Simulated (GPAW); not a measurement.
Input of a GPAW 26.7.0 run:

Contents of run.py:

```python
import numpy as np
from ase.dft.bandgap import bandgap
from ase.io import read, write
from ase.units import GPa
from gpaw import GPAW, PW
from gpaw.spinorbit import soc_eigenstates

atoms = read('TiSe2.xyz')

calc = GPAW(mode=PW(600),
            xc='RPBE',
            kpts={'size': (6, 6, 3), 'gamma': True},
            occupations={'name': 'fermi-dirac', 'width': 0.05},
            nbands=24,
            convergence={'density': 1e-05, 'energy': 1e-05},
            maxiter=150,
            txt='gpaw.txt')
atoms.calc = calc
energy = atoms.get_potential_energy()
forces = atoms.get_forces()
stress = atoms.get_stress()
calc.write('gs.gpw')
write('result.traj', atoms)
print(f'Energy: {energy:.6f} eV')
print('Forces (eV/A):')
print(forces.round(4))
print('Stress (GPa):', (stress / GPa).round(3))
print('Fermi level:', round(calc.get_fermi_level(), 4), 'eV')
print(f'Gap: {bandgap(calc)[0]:.4f} eV, direct: {bandgap(calc, direct=True)[0]:.4f} eV')

path = atoms.cell.bandpath('GMKGALHA,LM,KH', npoints=100, eps=1e-4)
bs_calc = calc.fixed_density(kpts=path, symmetry='off', nbands=38,
                             convergence={'bands': 'CBM+6.0', 'eigenstates': 1e-6}, txt='bands.txt')
bs = bs_calc.band_structure()
bs.write('bs.json')
print(f'Gap on the path: {bandgap(bs_calc)[0]:.4f} eV')

soc = soc_eigenstates(bs_calc, theta=90, phi=45)
np.savetxt('soc_bands.dat', soc.eigenvalues(), fmt='%.4f')
mesh = soc_eigenstates('gs.gpw', theta=90, phi=45)
np.savetxt('soc_mesh.dat', mesh.eigenvalues(), fmt='%.4f')
print('Fermi level with spin-orbit coupling:', round(mesh.fermi_level, 4), 'eV')
```

File TiSe2.xyz:

```xyz
3
Lattice="3.5360000000 0.0000000000 0.0000000000 -1.7680000000 3.0622658278 0.0000000000 0.0000000000 0.0000000000 6.0040000000" Properties=species:S:1:pos:R:3 pbc="T T T"
Se     1.7680000002      1.0207552758      4.4717792000
Se    -0.0000000002      2.0415105520      1.5322208000
Ti     0.0000000000      0.0000000000      0.0000000000
```

Potentials or basis: the program's PAW data sets (release 1.2.1) made for this functional, pw.

Run with:

```sh
$ OMP_NUM_THREADS=1 python run.py
```

**Question.** What does it give for the largest force?

**Answer.** 0.209 eV/Å.

**Question.** Estimate the pressure.

**Answer.** 3.9 GPa.

**Question.** What does it give for the band gap along the path?

**Answer.** None (metal or under the smearing width).

Forces on the atoms (eV/Å):
```
Se   0.000  0.000 -0.209
Se   0.000  0.000  0.209
Ti   0.000  0.000  0.000
```

Caveat: spin-orbit coupling was added after a scalar SCF, so levels and gaps hold it while energy, forces, pressure and moments don't; this program's spin-orbit splittings come out too wide for heavy elements; this functional lacks dispersion, which binds the layers, so the pressure and a relaxed spacing across them are unreliable.

Time and hardware: the RPBE band structure behind this (3 atoms in its input) needed 76 s (wall time) on one thread of Arm Neoverse V1. The host was shared, so the time is rough.
